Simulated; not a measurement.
AlNi3:

```
Ni Al
1.0
     3.52305    0.00000    0.00000
     0.00000    3.52305    0.00000
     0.00000    0.00000    3.52305
Ni Al
3 1
Direct
  0.50000 0.50000 0.00000
  0.50000 0.00000 0.50000
  0.00000 0.50000 0.50000
  0.00000 0.00000 0.00000
```

The cell is a database's computed one.

Base run:

```yaml
Program: an electronic-structure code
Functional: PBE
Potentials_or_basis: built-in PAW
Cutoff: "420 eV (not typed: the program's choice for these potentials)"
k_mesh: 6 × 6 × 6
Occupations: fermi-dirac, width 0.05 eV
Spin: collinear spin, ferromagnetic start
Starting_moments: "[1.0, 1.0, 1.0, 0.0] μB"
Hubbard_terms: Ni d U = 5 eV
```

Its results: band gap on the k mesh none (metal or under the smearing width); pressure 7.7 GPa; net moment 0.83 μB per cell; site moments Ni +0.34; Al -0.04 μB.

Q: The run is repeated on the same cell with these changes: hubbard terms from Ni d U = 5 eV to Ni d U = 8 eV. What comes out?

A: Band gap on the k mesh none (metal or under the smearing width); pressure 32.1 GPa; net moment 2.68 μB per cell; site moments Ni +0.89; Al -0.00 μB.

Caveats: the magnetic or orbital state may not be the lowest; the U is typed as a test and isn't derived for this compound; the density of states is complete only up to the lowest level of the last band computed; the pressure on the cell as given is tens of GPa (some runs).

Time and hardware: of two timed runs behind this (inputs of 4 atoms), the shorter took 75 s of wall time and the longer 3.6 min, on 2 threads of Arm Neoverse N1. Launch command: `dft run input.yaml --threads 2 --pin off --max-ram 5632MiB --backend cpu --events-out ev --progress --plain --runs-dir out`. The hosts were shared, so the times are rough. The program was a development build.
